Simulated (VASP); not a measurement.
A run of VASP 6.6.1 is set up as follows.

run.py

```python
from ase import Atoms
from ase.calculators.vasp import Vasp
from ase.dft.bandgap import bandgap

atoms = Atoms(
    ['Cs', 'I'],
    cell=[[4.5667, 0.0, 0.0], [0.0, 4.5667, 0.0], [0.0, 0.0, 4.5667]],
    scaled_positions=[[0.0, 0.0, 0.0], [0.5, 0.5, 0.5]],
    pbc=True,
)
calc = Vasp(
    directory='calc',
    xc='vdw-df-cx',
    pp='PBE',
    setups='recommended',
    prec='Accurate',
    encut=520,
    ediff=1e-06,
    ismear=-1,
    sigma=0.02,
    lreal=False,
    lasph=True,
    nelm=100,
    algo='Normal',
    isif=2,
    lwave=False,
    lcharg=True,
    kpts=[6, 6, 6],
    gamma=True,
    nbands=15,
)
atoms.calc = calc

print('energy (eV):', atoms.get_potential_energy())
print('free energy (eV):', atoms.get_potential_energy(force_consistent=True))
efermi = calc.get_fermi_level()
print('Fermi level (eV):', efermi)
path = atoms.cell.bandpath(npoints=60, eps=1e-4)
print('path:', path.path)
calc.set(kpts=path.kpts, reciprocal=True, icharg=11, isym=0, lcharg=False)
calc.calculate(atoms)
print('gap on the path (eV):', bandgap(calc, efermi=efermi)[0])
print('direct gap on the path (eV):', bandgap(calc, efermi=efermi, direct=True)[0])
```

Potentials or basis: VASP PAW PBE potentials, release 64 (Cs_sv, I).

Run with:

```bash
$ python run.py
```

Question: What does it give for the band gap along the path?

Answer: 3.89 eV, indirect (least direct gap 3.98 eV).

Levels at the corners of the path, in eV from the Fermi level:
| point | band 4 | band 5 | band 6 | band 7 | band 8 | band 9 | band 10 | band 11 | band 12 | band 13 |
| --- | --- | --- | --- | --- | --- | --- | --- | --- | --- | --- |
| Γ | -7.50 | -7.50 | -0.50 | -0.50 | -0.50 | 3.48 | 3.79 | 3.79 | 7.34 | 7.34 |
| X | -7.44 | -7.44 | -1.98 | -0.66 | -0.66 | 4.83 | 6.07 | 6.36 | 6.37 | 7.49 |
| M | -7.87 | -7.40 | -1.28 | -1.28 | -0.42 | 3.86 | 4.49 | 5.68 | 5.68 | 9.11 |
| Γ | -7.50 | -7.50 | -0.50 | -0.50 | -0.50 | 3.48 | 3.79 | 3.79 | 7.34 | 7.34 |
| R | -7.75 | -7.75 | -1.73 | -1.73 | -1.73 | 6.79 | 6.79 | 6.79 | 7.46 | 7.46 |
| X | -7.44 | -7.44 | -1.98 | -0.66 | -0.66 | 4.83 | 6.07 | 6.36 | 6.37 | 7.49 |
| M | -7.87 | -7.40 | -1.28 | -1.28 | -0.42 | 3.86 | 4.49 | 5.68 | 5.68 | 9.11 |
| R | -7.75 | -7.75 | -1.73 | -1.73 | -1.73 | 6.79 | 6.79 | 6.79 | 7.46 | 7.46 |

Caveat: the log is that of the step along the path at fixed density, whose energy, stress, charges and moments have no meaning; spin-orbit coupling is left out, which moves the levels of the heavy elements.

Run time: the vdW-DF-cx band structure behind this (2 atoms in its input) took 97 s on one MPI rank of Intel Xeon 6975P-C (Granite Rapids). The host was shared with other jobs, which can slow a run.
